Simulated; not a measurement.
How CuI answers to pressure

Space group P6_3mc (No. 186). a = 4.310 Å, b = 4.310 Å, c = 7.090 Å, α = 90.00°, β = 90.00°, γ = 120.00°
```json
{"atom": "Cu", "site": "2b", "symmetry": "3m.", "x": "0.3333", "y": "0.6667", "z": "0.0000"}
{"atom": "I", "site": "2b", "symmetry": "3m.", "x": "0.3333", "y": "0.6667", "z": "0.3850"}
```

The runs use the primitive cell with vectors (4.310, 0.000, 0.000), (-2.155, 3.733, 0.000), (0.000, 0.000, 7.090) Å, to which the k mesh refers.

The cell is COD entry 9008867, as deposited and not checked against the literature; nothing was relaxed.

Spin–orbit coupling is left out, though it moves levels of the heavy atoms by tenths of an eV or more.

Theory: DFT, PBE, all-electron LAPW, scalar-relativistic.

Sampling and basis: a Γ-centred 11×11×6 k mesh, Fermi–Dirac smearing of 0.03 eV, basis error target 1 meV/atom, no spin polarisation.

The cell is scaled evenly with fractional coordinates held. Semilocal gaps are too small, but their slopes carry over better.

| V/V(cell) | P (GPa) | gap on the k mesh (eV) |
| --- | --- | --- |
| 0.9600 | 1.25 | 1.212 |
| 0.9800 | 0.37 | 1.155 |
| 0.9900 | -0.03 | 1.128 |
| 1.0000 | -0.40 | 1.102 |
| 1.0100 | -0.76 | 1.076 |
| 1.0200 | -1.09 | 1.052 |
| 1.0400 | -1.69 | 1.005 |
| 1.0600 | -2.22 | 0.960 |

(1) From the rows at 0.9900 and 1.0100, what is the bulk modulus at the cell's volume?

(2) What are the gap's volume deformation potential and pressure coefficient?

(3) Predict the row at V/V(cell) = 0.9400. How far is a linear estimate of P off?

Results:

(1) B = −ΔP/Δln V = −[(-0.76) − (-0.03)]/0.02000 = 36.5 GPa.

(2) dEg/dln V = (1.076 − 1.128)/0.02000 = -2.60 eV, and dEg/dP = −(dEg/dln V)/B = 71 meV/GPa: pressure widens the gap.

(3) P = 2.24 GPa, gap 1.271 eV. The linear estimate P(cell) − B ln(V/V(cell)) = 1.86 GPa misses by 0.38 GPa, since the modulus grows under compression.

Cost: 9 timed runs behind this (inputs of 4 atoms) took 1.9 to 6.3 min of wall time each (median 4.5 min), on one thread of Arm Neoverse V1 or Intel Xeon 6975P-C (Granite Rapids), where recorded. Launch command of the longest: `dft run input.yaml --threads 1 --pin off --max-ram 3072MiB --backend cpu --events-out ev --progress --plain --runs-dir out`. Some hosts were shared with other jobs. The program was a development build.
